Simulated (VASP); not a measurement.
# SbPd under changes of volume

One of the cells (20.506 Å³/atom); the others are scaled copies at fixed shape and fractional positions:

```
Sb Pd
1.0
     4.10229    0.00000    0.00000
    -2.05114    3.55269    0.00000
     0.00000    0.00000    5.62803
Sb Pd
2 2
Direct
  0.66667 0.33333 0.75000
  0.33333 0.66667 0.25000
  0.00000 0.00000 0.50000
  0.00000 0.00000 0.00000
```

| Item | Value |
| --- | --- |
| Program | VASP 6.6.1 |
| Functional | PBE |
| Potentials or basis | VASP PAW PBE potentials, release 64 (Sb, Pd) |
| Cutoff | 520 eV |
| k mesh | 8 × 8 × 5 |
| Occupations | fermi-dirac, width 0.05 eV |
| Spin | no spin polarisation |

```csv
volume (Å³/atom),energy over the lowest point (meV/atom),pressure (GPa)
18.898,94.07,15.1
19.300,60.57,11.7
19.702,35.18,8.5
20.506,5.65,3.3
20.908,?,?
21.310,0.00,-0.9
```

Task: What does the run at 20.908 Å³/atom give?

Result: Energy over the lowest point 0.16 meV/atom; pressure 1.0 GPa.

Worked out: A Birch-Murnaghan fit of order 3 (a polynomial in V^(-2/3)) to the other rows has its minimum at 21.12 Å³/atom with B0 = V·E''(V) = 107 GPa and B' = 4.3 at fixed shape and positions, which overstates the stiffness. It gives 0.14 meV/atom at 20.908 Å³/atom, against the run's 0.16, and -dE/dV = 1.1 GPa, against 1.0.

Energies are extrapolated to zero smearing.

Run times: 6 timed runs behind this (PBE equation of state; inputs of 4 atoms) needed 28 to 32 s of wall time each (median 30 s), on one MPI rank of AMD EPYC 9R45 (Zen 5). Launch command: `mpirun -np 1 vasp_std > vasp.out`. The hosts were shared, so the times are rough.
